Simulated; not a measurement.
The system is NbRh.

```
CELL_PARAMETERS angstrom
2.84200 0.00000 0.00000
0.00000 2.84200 0.00000
0.00000 0.00000 3.80900
ATOMIC_POSITIONS crystal
Rh 0.50000 0.50000 0.50000
Nb 0.00000 0.00000 0.00000
```

```yaml
Program: an electronic-structure code
Task: relaxation of cell and atoms
Functional: RPBE
Potentials_or_basis: built-in PAW
Cutoff: "420 eV (not typed: the program's choice for these potentials)"
k_mesh: 9 × 9 × 7
Occupations: fermi-dirac, width 0.05 eV
Spin: no spin polarisation
```

At the start: volume 15.38 Å³/atom.

Q: Where does the relaxation end?

A: It ends after 4 steps and the volume is 16.11 Å³/atom (+4.8 %); space group P4/mmm (No. 123, to 0.05 Å).

The path:
| step | energy change (eV) | largest force (eV/Å) | volume (Å³) |
| --- | --- | --- | --- |
| 1 | 0.0000 | 0.0000 | 30.77 |
| 2 | -0.0504 | 0.0000 | 32.24 |
| 3 | -0.0504 | 0.0000 | 32.23 |
| 4 | -0.0512 | 0.0000 | 32.23 |

Final structure:
```cif
data_structure
_symmetry_space_group_name_H-M 'P 1'
_symmetry_Int_Tables_number 1
_cell_length_a 2.8734
_cell_length_b 2.8734
_cell_length_c 3.9034
_cell_angle_alpha 90.000
_cell_angle_beta 90.000
_cell_angle_gamma 90.000
_cell_volume 32.23
loop_
_atom_site_label
_atom_site_type_symbol
_atom_site_fract_x
_atom_site_fract_y
_atom_site_fract_z
_atom_site_occupancy
Rh1 Rh 0.50000 0.50000 0.50000 1
Nb1 Nb 0.00000 0.00000 0.00000 1
```

Caveat: the plane-wave basis is chosen anew once the cell has moved, so the energies of steps on either side of that aren't comparable; the PAW data sets come from PBE, with cores solved anew for the run's functional, which leaves a small shift of forces and pressure.

A run of the RPBE cell relaxation behind this (2 atoms in its input) took 6.5 s of wall time on 2 threads of Arm Neoverse V1, with a peak memory of 0.33 GiB. Command: `dft run input.yaml --threads 2 --pin off --max-ram 5632MiB --backend cpu --events-out ev --progress --plain --runs-dir out`. The host was shared, so the time is rough. The program was a development build.
